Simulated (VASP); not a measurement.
Runs of VASP 6.6.1 on SnP. The structure is tetragonal, space group I4mm (No. 107). The conventional cell has a = 3.841 Å, b = 3.841 Å, c = 6.070 Å, α = 90.00°, β = 90.00°, γ = 90.00°. Sn (site symmetry 4mm) has 5 P at 2.61 to 2.75 Å as nearest neighbours. P (site symmetry 4mm) has 5 Sn at 2.61 to 2.75 Å as nearest neighbours. The cell comes from a database or a generator and needn't be the stable form of this composition.

| task | level | potentials or basis | spin | fixed moment (μB) | cell | smearing | gap on the mesh (eV) | pressure (GPa) | largest force (eV/Å) |
| --- | --- | --- | --- | --- | --- | --- | --- | --- | --- |
| single point | PBE | VASP PAW PBE potentials, release 64 (Sn_d, P) | off | - | as given | gaussian 0.05 eV | none | 1.4 | 0.13 |
| single point | PBE | VASP PAW PBE potentials, release 64 (Sn_d, P) | off | - | atoms moved at random, drawn with an rms of 0.05 Å | fermi-dirac 0.05 eV | none | 2.1 | 0.50 |
| single point | LDA | VASP PAW LDA potentials, release 64 (Sn_d, P) | off | - | as given | gaussian 0.02 eV | none | -3.2 | (a) |
| single point | PBE | VASP PAW PBE potentials, release 64 (Sn_d, P) | off | - | as given | fermi-dirac 0.05 eV | none | 1.4 | 0.12 |
| electron localisation function | r2SCAN+rVV10 | VASP PAW PBE potentials, release 64 (Sn_d, P) | collinear, random start | 4 | as given | gaussian 0.05 eV | - | (b) | 1.13 |

Alike in all rows: k mesh 10 × 10 × 10; cutoff (eV) 520.

Task: Estimate the missing entries.

Result: (a) 0.05; (b) 23.4.

Caveats: the moment is held away from its start (some runs); the PAW data sets were made with another functional, which shifts forces and pressure a little (some runs); the total moment is fixed, so each spin has its own Fermi level (some runs).

A k mesh can miss the band edges, and the runs leave out spin-orbit coupling on Sn.

A gap of «none» marks a metal or a gap under the smearing width.

Run times: 5 timed runs behind this (inputs of 2 atoms) took 43 s to 6.6 min of wall time each (median 77 s), on one MPI rank of Intel Xeon Platinum 8488C (Sapphire Rapids) or Intel Xeon Platinum 8559C (Emerald Rapids). For example: PBE single point (3 runs), 43 s to 3.4 min each; LDA single point, 77 s. Launch command of the longest: `mpirun -np 1 vasp_std > vasp.out`. The times give a sense of scale, and aren't a controlled comparison. The hosts were shared with other jobs, which can slow a run.
